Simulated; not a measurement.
# SiC (P6_3mc) under several functionals

**The experiment to reproduce.**

From a printed reference work, textbook, for a bulk crystal of SiC at 300 K: lattice constant a 3.0806 Å; lattice constant c 15.1173 Å.

Plane-wave DFT with scalar-relativistic PAW potentials. The same structure was relaxed (cell and atoms, symmetry kept) in separate runs at each level. No spin polarisation.

**Question.** How do the levels LDA, PBE, PBEsol, r2SCAN compare?

**Answer.**
| level | cutoff (eV) | k mesh | V (Å³/atom) | a (Å) | c (Å) | gap (eV) |
| --- | --- | --- | --- | --- | --- | --- |
| LDA | 420 | 12×12×4 | 10.138 | 3.058 | 10.012 | 2.18 |
| r2SCAN | 500 | 12×12×4 | 10.332 | 3.078 | 10.077 | 2.60 |
| PBEsol | 420 | 12×12×4 | 10.334 | 3.078 | 10.076 | 2.12 |
| PBE | 420 | 12×12×4 | 10.498 | 3.094 | 10.129 | 2.22 |

The usual order of volumes, LDA < PBEsol < PBE, holds here (10.138, 10.334, 10.498 Å³/atom). As a rule LDA overbinds; PBEsol, built on the gradient expansion of slowly varying densities, lies between LDA and PBE; PBE's stronger gradient term for exchange weakens bonds. r2SCAN lies 1.6 % under PBE in volume. Each gap belongs to its own cell, so it mixes the functional's effect with that of the volume; gaps are the least found on the k mesh or on a band path.

For PBE: Measured lattice constant a of SiC: 3.0806 Å (300 K; a printed reference work, textbook). This calculation gives 3.094 Å (+0.4 %). The measured c of this compound is far from this cell's, so the row may belong to another stacking. Measured lattice constant c of SiC: 15.1173 Å (300 K; a printed reference work, textbook). This calculation gives 10.129 Å (-33.0 %). So large a difference can come from the functional (as between layers that it hardly binds), but also from another choice of axes, another phase or a misread value. A miss of over 4 % is beyond the usual error for strongly bound crystals; weak bonds between layers or molecules, another minimum of the same symmetry, another phase or composition in the sample, or a faulty compiled value are the usual causes, and none was traced here. The calculations are for 0 K without zero-point motion.

Cost: 4 runs of about 9.6 core-minutes in all, on AMD EPYC (Zen 3), Intel Xeon Processor @ 2.50GHz (Skylake/Cascade Lake) (shared hosts).